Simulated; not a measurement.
BaF2:

```xyz
6
Lattice="4.4554 0.0000 0.0000 -2.2277 3.8585 0.0000 0.0000 0.0000 6.2167" Properties=species:S:1:pos:R:3 pbc="T T T"
Ba    2.2277    1.2862    4.6625
Ba    0.0000    2.5723    1.5542
F     0.0000    2.5723    4.6625
F     2.2277    1.2862    1.5542
F     0.0000    0.0000    0.0000
F     0.0000    0.0000    3.1083
```

The cell comes from a database or a generator and needn't be the stable form of this composition.

Base run:

* Program: an electronic-structure code
* Functional: HSE06
* Potentials or basis: built-in PAW
* Cutoff: 420 eV (not typed: the program's choice for these potentials)
* k mesh: 6 × 6 × 4
* Occupations: fermi-dirac, width 0.05 eV
* Spin: no spin polarisation

Its results: band gap on the k mesh 7.99 eV, direct; pressure -2.3 GPa.

**Question.** The run is repeated on the same cell with these changes: functional from HSE06 to PBE0. What comes out?

**Answer.** Band gap on the k mesh 8.75 eV, direct; pressure -2.5 GPa.

Caveats: spin-orbit coupling is left out, which moves the levels of the heavy elements; the PAW data sets come from PBE, with cores solved anew for the run's functional, which leaves a small shift of forces and pressure; the thresholds are loose for stress.

Wall time of the runs with 6 atoms in the input: PBE0 band structure, 1.9 min; HSE06 band structure, 2.1 min. They ran on one NVIDIA H100 GPU, with 2 threads of AMD EPYC 7R13 (Zen 3). This isn't a like-for-like benchmark. The hosts were shared, and the program was a development build.
